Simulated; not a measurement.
**Relaxing ZrAs2**

These are results of an electronic-structure code, DFT PBE, scalar-relativistic, plane waves, PAW, not measurements. Cutoff 420 eV, Γ-centred k mesh, Gaussian smearing, no spin polarisation in the final step.

The start is a database structure of ZrAs2, space group Pnma (No. 62).

```xyz
12
Lattice="6.8010 0.0000 0.0000 0.0000 3.6890 0.0000 0.0000 0.0000 9.0270" Properties=species:S:1:pos:R:3 pbc="T T T"
Zr    5.2708    2.7668    7.5917
Zr    1.5302    0.9223    1.4353
Zr    4.9307    0.9223    3.0782
Zr    1.8703    2.7668    5.9488
As    6.2501    2.7668    1.3360
As    0.5509    0.9223    7.6910
As    3.9514    0.9223    5.8495
As    2.8496    2.7668    3.1775
As    5.9713    2.7668    4.8836
As    0.8297    0.9223    4.1434
As    4.2302    0.9223    0.3701
As    2.5708    2.7668    8.6569
```

Steps on the 6×10×4 mesh (12 atoms). 5 of 8 steps are shown, and the free energy counts from the last. Trial steps that were taken back and renewals of the plane-wave basis can be among the rows.

| step | ΔF (meV/atom) | V (Å³/atom) | P (GPa) | largest force component (eV/Å) |
| --- | --- | --- | --- | --- |
| 1 | 7.6 | 18.87 | 2.96 | 0.378 |
| 2 | 16.3 | 20.13 | -3.92 | 0.455 |
| 3 | 0.3 | 19.41 | -0.34 | 0.051 |
| 5 | 0.1 | 19.36 | -0.07 | 0.011 |
| 8 | 0.0 | 19.35 | 0.00 | 0.001 |

A final relaxation ran on a 6×10×4 mesh. The relaxed crystal, Pnma (No. 62):

```
Zr As
1.0
     6.84584    0.00000    0.00000
     0.00000    3.71745    0.00000
     0.00000    0.00000    9.12218
Zr As
4 8
Cartesian
  5.2855 2.7881 7.6440
  1.5603 0.9294 1.4782
  4.9833 0.9294 3.0829
  1.8626 2.7881 6.0393
  6.2803 2.7881 1.3448
  0.5656 0.9294 7.7774
  3.9885 0.9294 5.9059
  2.8573 2.7881 3.2163
  6.0237 2.7881 4.9479
  0.8221 0.9294 4.1743
  4.2450 0.9294 0.3868
  2.6008 2.7881 8.7354
```

- Volume per atom: 19.35 Å³
- Density: 6.90 g/cm³
- Energy over the elements: -0.86 eV/atom
- Gap on the 6×10×4 mesh: 0 eV (a metal)

Formation energies are uncorrected and refer to the elements' standard structures at the same level.

The final run used a 6×10×4 mesh on its 12-atom cell and 0.10 eV smearing. For metals, differences of a few meV/atom aren't resolved.

A structure relaxed within its symmetry needn't be a true minimum.

Cost: 2 runs of about 13 core-minutes in all, on AMD EPYC 7R43 (Zen 3) (shared hosts).